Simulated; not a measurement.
## ZrRh under changes of volume

One of the cells (17.688 Å³/atom); the others are scaled copies at fixed shape and fractional positions:

```
Rh Zr
1.0
     3.28272    0.00000    0.00000
     0.00000    3.28272    0.00000
     0.00000    0.00000    3.28272
Rh Zr
1 1
Direct
  0.00000 0.00000 0.00000
  0.50000 0.50000 0.50000
```

The cell comes from a database or a generator and needn't be the stable form of this composition.

| Item | Value |
| --- | --- |
| Program | unnamed code |
| Functional | PBE |
| Potentials or basis | built-in PAW |
| Cutoff | 420 eV (not typed: the program's choice for these potentials) |
| k mesh | 8 × 8 × 8 |
| Occupations | fermi-dirac, width 0.05 eV |
| Spin | no spin polarisation |

| volume (Å³/atom) | energy over the lowest point (meV/atom) | pressure (GPa) |
| --- | --- | --- |
| 16.626 | 49.69 | 13.9 |
| 16.980 | ? | ? |
| 17.334 | 7.69 | 5.3 |
| 17.688 | 0.00 | 1.7 |
| 18.042 | 0.06 | -1.6 |
| 18.395 | 7.10 | -4.6 |
| 18.749 | 20.38 | -7.3 |

Problem. What does the run at 16.980 Å³/atom give?

Solution. Energy over the lowest point 23.95 meV/atom; pressure 9.4 GPa.

Worked out: A Birch-Murnaghan fit of order 3 (a polynomial in V^(-2/3)) to the other rows has its minimum at 17.86 Å³/atom with B0 = V·E''(V) = 168 GPa and B' = 4.2. It gives 23.92 meV/atom at 16.980 Å³/atom, against the run's 23.95, and -dE/dV = 9.4 GPa, against 9.4.

Energies are extrapolated to zero smearing.

Cost: 7 timed runs behind this (PBE single point; inputs of 2 atoms) needed 0.6 to 0.82 s of wall time each (median 0.62 s), on 2 threads of Arm Neoverse V2. Launch command: `dft run input.yaml --threads 2 --pin off --max-ram 5120MiB --backend cpu --events-out ev --progress --plain --runs-dir out`. The hosts were shared, and the program was a development build.
